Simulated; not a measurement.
KBr:

```
CELL_PARAMETERS angstrom
0.00000 3.30000 3.30000
3.30000 0.00000 3.30000
3.30000 3.30000 0.00000
ATOMIC_POSITIONS crystal
Br 0.50000 0.50000 0.50000
K 0.00000 0.00000 0.00000
```

* Program: an electronic-structure code
* Task: relaxation of cell and atoms
* Functional: RPBE
* Potentials or basis: all-electron LAPW, scalar-relativistic
* Basis error allowed: 0.001 eV/atom
* k mesh: 7 × 7 × 7
* Occupations: fermi-dirac, width 0.05 eV
* Spin: no spin polarisation

At the start: volume 35.94 Å³/atom.

Problem. How do energy, volume and symmetry change on relaxing?

Solution. Over 5 steps the energy falls by 32.2 meV/atom and the volume is 41.41 Å³/atom (+15.2 %); space group Fm-3m (No. 225, to 0.05 Å).

The path:
```
step  energy change (eV)  largest force (eV/Å)  volume (Å³)
   1              0.0000                0.0000        71.87
   2             -0.0455                0.0000        76.62
   3             -0.0635                0.0000        81.59
   4             -0.0643                0.0000        82.82
   5             -0.0643                0.0000        82.82
```

Final structure:
```
CELL_PARAMETERS angstrom
0.00000 3.45963 3.45963
3.45963 0.00000 3.45963
3.45963 3.45963 0.00000
ATOMIC_POSITIONS crystal
Br 0.50000 0.50000 0.50000
K 0.00000 0.00000 0.00000
```

Caveat: the volume moved by over 15 %.

The RPBE cell relaxation behind this (2 atoms in its input) took 11 s of wall time on one thread of Arm Neoverse V1, with a peak memory of 0.25 GiB. Command: `dft run input.yaml --threads 1 --pin off --max-ram 3072MiB --backend cpu --events-out ev --progress --plain --runs-dir out`. The host was shared with other jobs. The program was a development build.
